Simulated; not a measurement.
Runs of the program on AlAs. The structure is cubic, space group Fm-3m (No. 225). The conventional cell has a = 5.297 Å, b = 5.297 Å, c = 5.297 Å, α = 90.00°, β = 90.00°, γ = 90.00°. As (site symmetry m-3m) has 6 Al at 2.65 Å as nearest neighbours. Around Al (site symmetry m-3m) lie 6 As at 2.65 Å. Measurements of this composition are mostly on another form, of space group No. 216.

```csv
task,level,cell,k mesh,cutoff (eV),smearing,gap on the mesh (eV),pressure (GPa)
single point,LDA,as given,9 × 9 × 9,208,gaussian 0.05 eV,none,-4.3
single point,RPBE,as given,9 × 9 × 9,207,gaussian 0.1 eV,none,(a)
elastic constants,RPBE,as given,7 × 7 × 7,226,gaussian 0.05 eV,none,1.8
relaxation of cell and atoms,LDA,relaxed,9 × 9 × 9,-,tetrahedron,none,0.0
```

Alike in all rows: potentials or basis all-electron LAPW, scalar-relativistic; no spin polarisation; basis error allowed 0.001 eV/atom.

Task: Estimate the missing entries.

Result: (a) 1.7.

Caveats: the k mesh is thin for a metal, which can move the energy by tens of meV per atom (some runs); a metal's response needs a denser mesh (some runs); elastic constants of metals need much finer meshes, so these are rough (some runs); with tetrahedron occupations forces and stress needn't match the slope of the energy (some runs).

A k mesh can miss the band edges, and the runs leave out spin-orbit coupling on As.

A gap of «none» marks a metal or a gap under the smearing width.

Runs at the PBE level aren't shown here.

Wall times with 2 atoms in the input: LDA single point, 2.5 s; RPBE single point, 2.9 s; LDA cell relaxation, 9.5 s; RPBE elastic-constant run, 19 s. They ran on one thread of Intel Xeon 6975P-C (Granite Rapids). The times give a sense of scale, and aren't a controlled comparison. The hosts were shared, so the times are rough. The program was a development build.
